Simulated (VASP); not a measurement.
A run of VASP 6.6.1 is set up as follows.

INCAR

```
ALGO     = Normal         # electronic algorithm
EDIFF    = 1E-6           # SCF threshold, eV
ENCUT    = 520            # plane-wave cutoff, eV
GGA      = PE             # functional
ISIF     = 2              # what is computed and relaxed
ISMEAR   = 0              # smearing method
LASPH    = T              # aspherical terms in the spheres
LCHARG   = T              # write CHGCAR
LELF     = T              # ELF
LREAL    = F              # projectors in reciprocal space
LVHAR    = T            
LWAVE    = F              # write WAVECAR
NBANDS   = 16             # bands
NELM     = 100            # most SCF steps
PREC     = Accurate       # precision mode
SIGMA    = 0.02           # smearing width, eV
```

File KPOINTS:

```
k-points
0
Gamma
  8 8 6
```

POSCAR

```
HF
1.0
    1.6687700000     -2.2319920000      0.0000000000
    1.6687700000      2.2319920000      0.0000000000
    0.0000000000      0.0000000000      5.1809600000
H F
2 2
Direct
    0.5522310000      0.4477690000      0.4557640000
    0.4477690000      0.5522310000      0.9557640000
    0.7469140000      0.2530860000      0.4111881633
    0.2530860000      0.7469140000      0.8822360000
```

Potentials or basis: VASP PAW PBE potentials, release 64 (H, F).

Command:

```console
$ cat potpaw_PBE.64/H/POTCAR potpaw_PBE.64/F/POTCAR > POTCAR
$ mpirun -np 1 vasp_std > vasp.out
```

**Question.** Estimate the pressure.

**Answer.** 4.1 GPa.

**Question.** Estimate the largest force.

**Answer.** 3.145 eV/Å.

**Question.** What does it give for the band gap on the k mesh?

**Answer.** 6.89 eV, direct.

Forces in eV/Å, atoms in the order of the input:
```
H    0.000  3.024  0.863
H    0.000 -0.064 -0.143
F    0.000 -2.973 -0.942
F    0.000  0.013  0.222
```

Caveat: forces of over 1 eV/Å show positions far from the minimum, so gaps and moduli don't describe the material at rest. A k mesh can miss the band edges.

Run time: the PBE single point behind this (4 atoms in its input) took 27 s (wall time) on one MPI rank of Intel Xeon Platinum 8488C (Sapphire Rapids). The host was shared, so the time is rough.
